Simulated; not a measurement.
Ac:

```
CELL_PARAMETERS angstrom
0.00485 2.72709 2.68884
2.68122 0.04312 2.65057
2.65101 2.65861 0.07333
ATOMIC_POSITIONS crystal
Ac 0.00000 0.00000 0.00000
```

The cell isn't the ideal one: cell strained at random at fixed volume.

| Quantity | Value |
| --- | --- |
| Program | unnamed code |
| Task | relaxation of cell and atoms |
| Functional | LDA |
| Potentials or basis | all-electron LAPW, relativistic spinors |
| Basis error allowed | 0.002 eV/atom |
| k mesh | 7 × 7 × 7 |
| Occupations | gaussian, width 0.05 eV |
| Spin | spin-orbit coupling, no magnetisation |
| Hubbard terms | Ac f U = 8 eV |

At the start: volume 37.45 Å³/atom.

**Question.** Where does the relaxation end?

**Answer.** Over 7 steps the energy falls by 1208.6 meV/atom and the volume is 60.21 Å³/atom (+60.8 %); space group Fm-3m (No. 225, to 0.05 Å).

The path:
```csv
step,energy change (eV),largest force (eV/Å),volume (Å³)
1,0.0000,0.0000,37.45
2,-0.6206,0.0000,42.70
3,-0.9810,0.0000,48.26
4,-1.1604,0.0000,54.22
5,-1.2087,0.0000,60.10
6,-1.2089,0.0000,60.21
7,-1.2086,0.0000,60.21
```

Final structure:
```cif
data_structure
_symmetry_space_group_name_H-M 'P 1'
_symmetry_Int_Tables_number 1
_cell_length_a 4.4013
_cell_length_b 4.4004
_cell_length_c 4.3990
_cell_angle_alpha 59.967
_cell_angle_beta 59.980
_cell_angle_gamma 59.992
_cell_volume 60.21
loop_
_atom_site_label
_atom_site_type_symbol
_atom_site_fract_x
_atom_site_fract_y
_atom_site_fract_z
_atom_site_occupancy
Ac1 Ac 0.00000 0.00000 0.00000 1
```

Caveat: U is the effective U less J, on atomic orbitals that reach past the spheres; the k mesh is thin for a metal, which can move the energy by tens of meV per atom; U without spin polarisation on a metal has little footing; the U is typed as a test and isn't derived for this compound.

Time and hardware: a run of the LDA+U cell relaxation with spin-orbit coupling behind this took 5.8 min (wall time) on 2 threads of Intel Xeon Platinum 8259CL (Skylake/Cascade Lake), with a peak memory of 0.78 GiB. Launch command: `dft run input.yaml --threads 2 --pin off --max-ram 5120MiB --backend cpu --events-out ev --progress --plain --runs-dir out`. The host was shared with other jobs. The program was a development build.
